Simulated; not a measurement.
# MnPt3 (Pm-3m): notebook

Runs on MnPt3. Level: PBEsol. Tasks: phonons, elastic constants.

Program: an electronic-structure code. These are calculated values, not measurements. Logs are shortened: lines on timing, memory, paths and dates and some standing lists are left out, and cuts for length are marked.

## (1) The crystal as given

The structure is cubic, space group Pm-3m (No. 221). The conventional cell has a = 3.900 Å, b = 3.900 Å, c = 3.900 Å, α = 90.00°, β = 90.00°, γ = 90.00°. Pt (site symmetry 4/mmm) has 8 Pt at 2.76 Å and 4 Mn at 2.76 Å as nearest neighbours. Mn (site symmetry m-3m) has 12 Pt at 2.76 Å as nearest neighbours.

## (2) Phonons, PBEsol, collinear spin, ferromagnetic start

input.yaml

```yaml
crystal:
  lattice:
    - [3.9, 0.0, 0.0]
    - [0.0, 3.9, 0.0]
    - [0.0, 0.0, 3.9]
  atoms:
    - { symbol: Pt, position: [0.5, 0.5, 0.0] }
    - { symbol: Pt, position: [0.5, 0.0, 0.5] }
    - { symbol: Pt, position: [0.0, 0.5, 0.5] }
    - { symbol: Mn, position: [0.0, 0.0, 0.0], spin: 4.0 }
hamiltonian:
  xc: pbesol
  pseudopotentials: { kind: paw }
magnetization:
  spin_polarized: true
kpoints:
  mp_grid: { grid: [6, 6, 6] }
scf:
  occupations: { method: fermi_dirac, width: 0.05 }
phonons:
  method: dfpt
```

Potentials or basis: built-in PAW.

Command:

```
$ dft run input.yaml --threads 2 --pin off --max-ram 5632MiB --backend cpu --events-out ev --progress --plain --runs-dir out
```

What it wrote:

```text
Warning: RAYON_NUM_THREADS=2 ignored (pool sized by the plan → 2); use --threads N
zone centre: on kpoints.mp_grid the ground state, and the responses unless they are solved on pairs of k-points, stand on 64 of the mesh's 216 k-points, reduced under 8 symmetry operations, with k and −k counted as one. Each operation leaves every solved displacement unchanged or reverses it
Engine: dft, x86_64-unknown-linux-gnu
Pseudopotentials: kind: paw
Pseudopotential: Pt, paw, valence charge 18, recommended cutoff 420 eV (normal), Pt.paw
Pseudopotential: Mn, paw, valence charge 15, recommended cutoff 420 eV (normal), Mn.paw
Functional definition: PBEsol
  exchange = pbesol_x
  correlation = pbesol_c
Crystal: 4 atoms, lattice volume = 59.319 Å³
Basis set: ecut = 420 eV, 1189 PW (Γ), exchange–correlation on 54×54×54 points (8 copies of the dense FFT grid, shifted against one another)
Bands: 44, of which v1, the nominal top of the filled ones, is band 35 counted from 1 (34 counted from 0)
Symmetry: 48 space group operations
Space group: Pm-3m (ITA 221), of the structure as read, at distance tolerance 3.9e-5 Å
Magnetic group: BNS 221.92 (UNI 1594), of the structure as read, at distance tolerance 3.9e-5 Å
k-points: 20 of 216
Non-local potential: Pt, projectors of the file, l = 0: 3, l = 1: 2, l = 2: 2, l = 3: 1
Non-local potential: Mn, projectors of the file, l = 0: 3, l = 1: 2, l = 2: 3, l = 3: 1
PAW form: soft (Blöchl's): semilocal exchange-correlation on the pseudo side does not see the compensation charge
PAW frozen core: Pt, regenerated for the run's functional, and the local potential with it (the file was generated under x = pbe(κ = 0.804, μ = 0.2195149727645171), c = pbe(β = 0.06672455060314922))
PAW frozen core: Mn, regenerated for the run's functional, and the local potential with it (the file was generated under x = pbe(κ = 0.804, μ = 0.2195149727645171), c = pbe(β = 0.06672455060314922))
PAW one-centre angular grid: Pt, 590 points (default); XC on 64 Gauss nodes
PAW one-centre angular grid: Mn, 590 points (default); XC on 64 Gauss nodes
Initial density: superposition of atomic densities (chi_scale 0.1, normalization cell, long waves kept (reshape's long-wave potential 0.00 eV rms))
Starting moments: Σ|m| = 4 μB on 1 of 4 sites
Initial wavefunctions: pseudopotential atomic-orbital guess
Functional: x = pbesol(κ = 0.804, μ = 0.12345679012345678), c = pbesol(β = 0.046)
SCF 1 converged in 11 iterations: F = -41021.422072 eV  dr2 = 1.43e-8
a single point of the input's cell can leave the moments in the input for a lower state (scf.lower_state_search): this run first made a single point of its cell. This run's own SCFs start from the density of the state that the single point found, with the moments in the input. The single point stayed on the moments in the input.
k-points: 64 of 216 (irreducible under 8 space group operations)
Initial density: read from a saved state, or passed on in memory by an earlier SCF of this step, an earlier step, the calling program or the single point that the run made first
Stability of the state it starts from, as read at its close in the collinear treatment: not read negative (Ritz values of 1 − χ₀K, real part plus size of imaginary part, from 0.76 to 1.2, by its mixing steps under the symmetry group of the SCF that read it); its run was given moments
Starting moments: Σ|m| = 4 μB on 1 of 4 sites; this step starts from the density that it was given
iter 1 solved again at ethr=1.26e-8 eV; its pass at ethr=3.10e-3 eV (dr2=8.71e-6 eV) is discarded
SCF iter   1: F=—  HF=-41021.422072 eV  |F-HF|=—  |Δ(HF+E_count)|=         —  Δρ=3.72e-6 (↑2.12e-6 ↓3.72e-6)  dr2=4.93e-9  dr2_m=4.11e-9  M=4.141 μB ∫|m|=4.336 μB  β_m=0.65  ethr=1.26e-8  ⟨swp⟩=3.8  Hψ=35803  notcnv=0
preconditioner: auto → Kerker (q_TF=auto, 2.458 Å⁻¹)  [metal: Δε(μ)=0.038 eV  Ē_g=8.573 eV  σ=0.050 eV  W_gap=0.18  n_scr=18 (ndim 8)  ℏωp=29.3 eV  f_vac=0.000  D(μ)=3.85/eV (n_scr^D=32)]
spin=Collinear: Kerker preconditioning applied to the charge; magnetization (m = ρ↑ − ρ↓) channel mixes plain (no charge-response kernel on spin).
SCF iter   2: F=—  HF=-41021.422072 eV  |F-HF|=—  |Δ(HF+E_count)|=   1.73e-7  Δρ=1.82e-6 (↑1.82e-6 ↓1.65e-6)  dr2=4.82e-10  dr2_m=1.53e-9  M=4.140 μB ∫|m|=4.336 μB  β_m=0.65  ethr=7.15e-12  ⟨swp⟩=2.4  Hψ=10126  notcnv=0
SCF iter   3: F=—  HF=-41021.422072 eV  |F-HF|=—  |Δ(HF+E_count)|=  8.29e-10  Δρ=9.64e-7 (↑8.75e-7 ↓9.64e-7)  dr2=8.84e-11  dr2_m=4.49e-10  M=4.140 μB ∫|m|=4.336 μB  β_m=0.82  ethr=1.00e-12  ⟨swp⟩=2.4  Hψ=9073  notcnv=0
SCF iter   4: F=—  HF=-41021.422072 eV  |F-HF|=—  |Δ(HF+E_count)|=  3.57e-10  Δρ=2.44e-7 (↑2.44e-7 ↓1.59e-7)  dr2=3.99e-11  dr2_m=1.13e-11  M=4.140 μB ∫|m|=4.336 μB  β_m=0.91  ethr=1.00e-12  ⟨swp⟩=2.1  Hψ=7564  notcnv=0
SCF iter   5: F=—  HF=-41021.422072 eV  |F-HF|=—  |Δ(HF+E_count)|=  1.46e-11  Δρ=1.55e-7 (↑1.55e-7 ↓5.74e-8)  dr2=8.29e-12  dr2_m=4.76e-12  M=4.140 μB ∫|m|=4.336 μB  β_m=0.79  ethr=1.00e-12  ⟨swp⟩=1.2  Hψ=5668  notcnv=0
SCF iter   6: F=-41021.422072 eV  HF=-41021.422072 eV  |F-HF|=7.28e-12  |Δ(HF+E_count)|=    0.00e0  Δρ=5.02e-8 (↑5.02e-8 ↓2.67e-8)  dr2=2.23e-12  dr2_m=1.00e-13  M=4.140 μB ∫|m|=4.336 μB  ethr=1.00e-12  ⟨swp⟩=3.5  Hψ=20803  notcnv=0
SCF 2 converged in 6 iterations: F = -41021.422072 eV  dr2 = 2.23e-12
DFPT response loops at Γ: preconditioner auto → Kerker (q_TF=auto, 2.798 Å⁻¹) (partly filled bands, converged f_vac=0.000); β = 1.00, the filter's whole step (`scf.mixing.beta` (0.30) is not read by the response loops under this deck's `scf.mixing.preconditioner`; to damp them name `kerker` or `kerker_dos`, under which they read `scf.mixing.beta`, and type it under 1.00, their step now; both keys bind the ground state too); Broyden in place of MSR1
SCF converged after 6 iterations
Magnetization: 4.1404 μB (36.5702 up, 32.4298 down)
Absolute magnetization: 4.3378 μB (∫|ρ↑−ρ↓|, with the PAW one-centre terms)
Spin contamination: 0.2512 ħ² per cell (⟨S²⟩ above its minimum at these occupations)
Per-site moments (μB) at R_I (Å): [(0.1242238503131829, 1.1375580342338585), (0.12422385031318235, 1.1375580342338585), (0.12422385031318282, 1.1375580342338585), (3.7356211757589852, 1.1375580342338585)]
Free energy (F): -41021.422072 eV
Harris-Foulkes:  -41021.422072 eV  (|F-HF|=7.28e-12)
Internal energy: -41021.390538 eV  (E = F + TS)
E sigma→0 (E₀):  -41021.406305 eV
Entropy (-TS):   -0.031534 eV (-7.883 meV/atom)
Fermi energy:    21.325020 eV
--- Per-component energies (eV) ---
  E_band       = -639.883091
  E_kinetic    = 2215.019076
  E_local      = -6266.088635  (includes V_loc(G=0)·N_el)
  E_nonlocal   = 855.845406
  E_hartree    = 2391.166260
  E_xc         = -893.531084
  E_vxc        = -1051.811963  (∫ρ·V_xc dr)
  E_paw        = -29222.278044  (= ΣΔE_a)
  E_vpaw       = -1175.180064  (= ΣTr[D̂ρ^β])
  E_aug_tail   = 0.000525  (compensation charges beyond the density's cutoff)
  E_ewald      = -10102.554636
  E_core_change = 1.030594  (= ΣΔE_core)
  E_smearing   = -0.031534  (= −TS)
  E_closure    = 0.000000  (closes the sum)
  Σ components = -41021.422072   (vs F -41021.422072, Δ=0.00e0)
--- Band table (eV; the first three rows and the last of 128) ---
  k-point 0 ↑: bands = ["-77.2330", "-77.1970", "-77.1970", "-59.4618", "-31.5907", "-31.5907", "-31.5907", "-31.3523", "-31.3523", "-31.3523", "-31.2510", "-31.2510", "-31.2510", "-28.3203", "-28.3203", "-28.3203", "11.4502", "14.2914", "14.9001", "14.9001", "15.1142", "15.1142", "15.1142", "17.9397", "17.9397", "17.9397", "19.6946", "19.6946", "20.9162", "20.9162", "21.0997", "21.0997", "21.0997", "21.4209", "21.8811", "21.8811", "21.8811", "22.9797", "22.9797", "22.9797", "29.6421", "29.6421", "31.3886", "32.2403"]
  k-point 1 ↑: bands = ["-77.2308", "-77.1991", "-77.1969", "-59.4618", "-31.5781", "-31.5781", "-31.5689", "-31.3561", "-31.3561", "-31.3532", "-31.2743", "-31.2597", "-31.2597", "-28.3222", "-28.3210", "-28.3210", "11.8081", "14.5171", "15.0012", "15.1823", "15.2456", "15.3263", "15.3263", "17.7371", "18.0854", "18.0854", "19.4867", "19.7691", "20.0878", "20.0878", "20.5814", "20.7616", "21.0958", "21.1056", "21.1056", "21.1284", "21.5253", "21.8820", "24.6009", "24.6009", "29.4334", "29.7311", "32.2125", "32.2125"]
  k-point 2 ↑: bands = ["-77.2253", "-77.2045", "-77.1969", "-59.4618", "-31.5485", "-31.5485", "-31.5093", "-31.3689", "-31.3689", "-31.3549", "-31.3369", "-31.2763", "-31.2763", "-28.3259", "-28.3224", "-28.3224", "12.7926", "14.9189", "15.2443", "15.5924", "15.9022", "15.9463", "15.9463", "17.2511", "18.2892", "18.2892", "18.7258", "18.7258", "18.9212", "19.3505", "19.8688", "19.9283", "20.0658", "20.2163", "20.2163", "20.7349", "21.0891", "21.8838", "26.8325", "26.8325", "29.0197", "29.0744", "31.0276", "31.0276"]
  k-point 63 ↓: bands = ["-77.1235", "-77.1235", "-77.1235", "-55.4262", "-31.6311", "-31.4221", "-31.4221", "-31.4221", "-31.1994", "-31.1994", "-31.1300", "-31.1300", "-31.1300", "-24.3640", "-24.3640", "-24.3640", "14.6134", "14.6134", "14.6134", "14.7957", "17.5124", "17.5124", "17.5124", "18.5208", "18.5208", "18.5208", "19.2767", "19.2767", "20.8475", "20.9197", "20.9197", "20.9197", "21.5396", "21.5396", "21.5396", "23.2118", "23.2118", "23.2118", "23.5880", "23.5880", "27.2111", "27.2111", "27.2111", "29.5611"]
--- Phonons (Γ-DFPT): 3 representative perturbations + reference, on 64 of 216 k-points (Σ response iterations 9) ---
  k mesh reduced under 8 symmetry operations, with k and −k counted as one. Each operation leaves every solved displacement unchanged or reverses it
  ASR residual: 3.847e-4 → 0.000e0 eV/Å²; symmetrization residual: 1.638e-5 eV/Å²
  ASR residual per site (eV/Å²): 3.85e-4 3.85e-4 3.85e-4 3.06e-4
  Γ frequencies (cm⁻¹): 0.00 0.00 0.00 113.09 113.09 113.09 160.98 160.98 160.98 196.25 196.25 196.25
  non-analytic LO–TO correction: not included (Born effective charges unavailable; polar crystals: no LO–TO splitting at Γ)
```

It took 34 s on 2 threads of Intel Xeon 6975P-C (Granite Rapids), shared host; peak memory 1.1 GiB.

Results:

```yaml
Free_energy: -41021.4221 eV
Band_gap_on_the_k_mesh: none (metal or under the smearing width)
Net_moment: 4.14 μB per cell
Absolute_moment: 4.34 μB per cell
Site_moments: Pt +0.12; Mn +3.74 μB
Highest_phonon_frequency_at_Γ: 196 cm⁻¹
```

Phonon frequencies in cm⁻¹ (negative: imaginary):
| q point | frequencies |
| --- | --- |
| (0.000, 0.000, 0.000) | 0 0 0 113 113 113 161 161 161 196 196 196 |

Caveat: the PAW data sets come from PBE, with cores solved anew for the run's functional, which leaves a small shift of forces and pressure.

## (3) Elastic constants, PBEsol, collinear spin, ferromagnetic start

input.yaml, as its differences from that of step 2:

```diff
@@ -19,3 +19,7 @@
   occupations: { method: fermi_dirac, width: 0.05 }
-phonons:
-  method: dfpt
+output:
+  forces: true
+  stress: true
+elastic:
+  mode: clamped_ion
+  stencil: two_point
```

Potentials or basis: built-in PAW.

Command:

```
$ dft run input.yaml --threads 2 --pin off --max-ram 5632MiB --backend cpu --events-out ev --progress --plain --runs-dir out
```

It took 17 s on 2 threads of Intel Xeon 6975P-C (Granite Rapids), shared host; peak memory 0.56 GiB.

Results (log left out):

```
Free energy                                 : -41021.4221 eV
Pressure                                    : -4.6 GPa
Band gap on the k mesh                      : none (metal or under the smearing width)
Net moment                                  : 4.14 μB per cell
Absolute moment                             : 4.34 μB per cell
Site moments                                : Pt +0.12; Mn +3.74 μB
Clamped-ion elastic constants C11, C12, C44 : 305, 182, 121 GPa
Voigt bulk modulus                          : 223 GPa
```

Levels at points of the mesh, in eV from the Fermi level:
Spin up:
| k point | band 32 | band 33 | band 34 | band 35 | band 36 | band 37 | band 38 | band 39 | band 40 | band 41 |
| --- | --- | --- | --- | --- | --- | --- | --- | --- | --- | --- |
| (0.00, 0.00, 0.00) | -0.23 | -0.23 | 0.10 | 0.56 | 0.56 | 0.56 | 1.65 | 1.65 | 1.65 | 8.32 |
| (0.00, 0.00, -0.50) | -1.94 | -1.92 | -1.84 | -1.17 | -0.80 | -0.24 | 0.56 | 7.49 | 7.49 | 7.49 |
| (0.00, -0.50, -0.50) | -2.12 | -1.74 | -1.68 | -1.68 | -1.57 | 0.68 | 1.50 | 1.93 | 1.93 | 10.49 |
| (-0.50, -0.50, -0.50) | -0.47 | -0.47 | -0.47 | -0.44 | -0.41 | -0.41 | 0.11 | 0.11 | 0.11 | 5.26 |
Spin down:
```csv
k point,band 28,band 29,band 30,band 31,band 32,band 33,band 34,band 35,band 36,band 37
"(0.00, 0.00, 0.00)",-0.97,0.20,0.67,0.67,0.67,1.89,1.89,1.89,2.13,2.13
"(0.00, 0.00, -0.50)",-2.53,-1.99,-1.99,-1.85,-0.71,0.67,0.86,0.86,1.39,1.67
"(0.00, -0.50, -0.50)",-2.47,-2.47,-2.46,-1.65,-1.48,-1.27,1.18,1.18,1.43,2.07
"(-0.50, -0.50, -0.50)",-2.05,-0.48,-0.41,-0.41,-0.41,0.21,0.21,0.21,1.89,1.89
```

Elastic tensor in Voigt notation (GPa, ions clamped, in the Cartesian axes of the cell as first typed):
```
305 182 182   0   0   0
182 305 182   0   0   0
182 182 305   0   0   0
  0   0   0 121   0   0
  0   0   0   0 121   0
  0   0   0   0   0 121
```

Caveat: the cell is more than 3 GPa from zero pressure, which shifts response properties; elastic constants of metals need much finer meshes, so these are rough; the PAW data sets come from PBE, with cores solved anew for the run's functional, which leaves a small shift of forces and pressure. Spin-orbit coupling is left out, which matters for the levels of Pt.
